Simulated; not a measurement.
Wanted: the native input for a run.

| Quantity | Value |
| --- | --- |
| Task | single point |
| Functional | PBEsol |
| Potentials or basis | all-electron LAPW, scalar-relativistic |
| Cutoff | 157 eV (chosen from the basis error) |
| Basis error allowed | 0.001 eV/atom |
| k mesh | 7 × 7 × 7 |
| Occupations | fermi-dirac, width 0.05 eV |
| Spin | no spin polarisation |

Crystal: MgTl.

```xyz
2
Lattice="3.6280 0.0000 0.0000 0.0000 3.6280 0.0000 0.0000 0.0000 3.6280" Properties=species:S:1:pos:R:3 pbc="T T T"
Tl    1.8140    1.8140    1.8140
Mg    0.0000    0.0000    0.0000
```

One way to write it, as run:

input.yaml

```yaml
crystal:
  lattice:
    - [3.628, 0.0, 0.0]
    - [0.0, 3.628, 0.0]
    - [0.0, 0.0, 3.628]
  atoms:
    - { symbol: Tl, position: [0.5, 0.5, 0.5] }
    - { symbol: Mg, position: [0.0, 0.0, 0.0] }
kpoints:
  mp_grid: { grid: [7, 7, 7] }
scf:
  occupations: { method: fermi_dirac, width: 0.05 }
hamiltonian:
  xc: pbesol
  pseudopotentials: { kind: all_electron, lapw: { basis_error: 0.001 } }
output:
  forces: true
  stress: true
  eigenvalues: true
  populations: true
```

Potentials or basis: all-electron LAPW, scalar-relativistic.

Run with:

```sh
$ dft run input.yaml --threads 1 --pin off --max-ram 3072MiB --backend cpu --events-out ev --progress --plain --runs-dir out
```

Results of the run:

The pressure is -0.9 GPa and the band gap on the k mesh is none (metal or under the smearing width). The loewdin charges are Tl -1.33; Mg +1.45 e.

Caveat: the atomic charges don't sum to the cell's charge.

It took 5.7 s on 1 thread of AMD EPYC 7R13 Processor (Zen 3), with other jobs on the host, peak memory 0.3 GiB.
